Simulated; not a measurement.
## A point defect in KBr

All numbers below come from an electronic-structure code, DFT PBE, scalar-relativistic, plane waves, PAW. (420 eV cutoff, 2×2×2 k-mesh, shifted by half a step, Gaussian smearing of 0.01 eV, collinear spin in charge +1, -1 alone)

Host crystal, relaxed:

```cif
data_structure
_symmetry_space_group_name_H-M 'P 1'
_symmetry_Int_Tables_number 1
_cell_length_a 4.7376
_cell_length_b 4.7376
_cell_length_c 4.7376
_cell_angle_alpha 60.000
_cell_angle_beta 60.000
_cell_angle_gamma 60.000
_cell_volume 75.19
loop_
_atom_site_label
_atom_site_type_symbol
_atom_site_fract_x
_atom_site_fract_y
_atom_site_fract_z
_atom_site_occupancy
K1 K 0.00000 0.00000 0.00000 1
Br1 Br 0.50000 0.50000 0.50000 1
```

Supercell of 32 atoms, rows in host cell vectors: 1 1 -3; 1 1 1; 1 -3 1. Atoms relax at the host's cell, keeping the symmetry that the supercell leaves at the site. The cell is small, so energies carry finite-size errors of tenths of an eV. The host's Kohn–Sham gap is 4.32 eV. Atoms are taken from and returned to the elements' standard states. Charged cells are corrected for image charges with the computed static dielectric tensor (mean 5.7) and aligned with the host's potential at far atoms (alignment terms reach 0.30 eV; the program doubts the alignment in some charges, where it is up to 0.30 eV). No band-filling term is added, and the Fermi level counts from the host's valence band top.

Spin-orbit coupling is left out, which matters for the bands and energies of heavy elements.

The defect is a foreign atom on a K site at (0.000, 0.000, 0.000) of the host cell.

```tsv
charge	E_f at the valence band top (eV)	over the neutral state (eV)	moment (μB)	largest move (Å)	atoms near the site
+1	0.37	0.25	1.00	0.13	6 Br at 3.48 Å
0	0.12	0.00	0.00	0.13	6 Br at 3.48 Å
-1	5.09	4.97	0.50	0.13	6 Br at 3.48 Å
```

Among the charges computed the stable one is 0 at the valence band top and stays so across the gap. In charge +1, -1 the extra carrier would gain by moving to a band edge of the host, so it isn't bound in the gap. In charge +1, -1 the cell has partly filled bands: a level of the defect may be part filled, the carrier may sit in the host's bands, or levels may cross between the k points, so transitions that involve it are doubtful. Fractional moments come from partly filled bands of the small cell.

Task: Which element is it? Judge by the nearest distance in charge 0 and covalent radii.
A. Be
B. Ir
C. Cs
D. In
E. Pb

Result: C. The nearest neighbour is Br at 3.48 Å, and the summed covalent radii with Br are 2.16 Å for Be, 3.64 Å for Cs, 2.62 Å for In, 2.61 Å for Ir, 2.66 Å for Pb, so Cs fits best. Bonds can miss such sums by a tenth of an ångström or more.

Cost: 7 of the runs behind this needed 4.4 to 37 s of wall time each (median 11 s), on 1 to 4 threads of Intel Xeon Platinum 8581C (Emerald Rapids), where recorded. Among them: PBE single point, 6.9 s on 4 threads; PBE relaxation (3 runs), 23 to 37 s each on 4 threads. Launch command of the longest: `dft run input.yaml --threads 4 --pin off --max-ram 6144MiB --backend cpu --events-out ev --progress --plain --runs-dir out`. The times give a sense of scale, and aren't a controlled comparison. Some machines were shared, so the times are rough. The program was a development build.
